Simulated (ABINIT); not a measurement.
A run of ABINIT 10.8.3 (patched build) is set up as follows.

run.abi

```
ndtset 2

pp_dirpath "./"
pseudos "Ta.upf, N.upf"

acell 3*1.0 Angstrom
rprim
     0.0000000000     2.2113230000     2.2113230000
     2.2113230000     0.0000000000     2.2113230000
     2.2113230000     2.2113230000     0.0000000000
ntypat 2
znucl 73 7
natom 2
typat 1 2
xcart
     2.2113230000     2.2113230000     2.2113230000
     0.0000000000     0.0000000000     0.0000000000 Angstrom

ecut 42.0

ixc 11

occopt 3
tsmear 0.05 eV

nstep 100

iomode 3
prtwf 0
prteig 0
prtebands 0
enunit 1
prtden1 1

kptopt1 1
ngkpt1 10 10 10
nshiftk1 1
shiftk1 0.0 0.0 0.0
nband1 13
tolvrs1 1.0e-10

iscf2 -2
getden2 1
nband2 17
nbdbuf2 2
tolwfr2 1.0e-12
kptopt2 -9
ndivsm2 5
prteig2 1
prtvol2 -3
kptbounds2
     0.0000000000     0.0000000000     0.0000000000
     0.5000000000     0.0000000000     0.5000000000
     0.5000000000     0.2500000000     0.7500000000
     0.3750000000     0.3750000000     0.7500000000
     0.0000000000     0.0000000000     0.0000000000
     0.5000000000     0.5000000000     0.5000000000
     0.6250000000     0.2500000000     0.6250000000
     0.5000000000     0.2500000000     0.7500000000
     0.5000000000     0.5000000000     0.5000000000
     0.3750000000     0.3750000000     0.7500000000
```

Potentials or basis: PseudoDojo NC SR PBE v0.5 standard.

The run is started by

```console
$ abinit run.abi > log 2>&1
```

Question: Predict the pressure.

Answer: -1.6 GPa.

Question: Estimate the band gap on the k mesh.

Answer: None (metal or under the smearing width).

Levels at the corners of the path, in eV from the Fermi level:
```csv
point,band 7,band 8,band 9,band 10,band 11,band 12
Γ,-3.82,-3.82,-2.07,-2.07,-2.07,0.06
X,-5.36,-4.64,-4.64,2.06,3.43,3.43
W,-6.74,-6.74,-0.21,-0.21,3.45,3.91
K,-6.78,-6.13,-2.21,2.38,2.47,4.40
Γ,-3.82,-3.82,-2.07,-2.07,-2.07,0.06
L,-7.48,-7.48,1.83,1.83,1.91,3.71
U,-6.78,-6.13,-2.21,2.38,2.47,4.40
W,-6.74,-6.74,-0.21,-0.21,3.45,3.91
L,-7.48,-7.48,1.83,1.83,1.91,3.71
K,-6.78,-6.13,-2.21,2.38,2.47,4.40
```

Caveat: spin-orbit coupling is left out, which moves the levels of the heavy elements.

Time and hardware: the PBE band structure behind this (2 atoms in its input) took 1.8 min of wall time on one thread of Intel Xeon Platinum 8259CL (Skylake/Cascade Lake). The host was shared with other jobs.
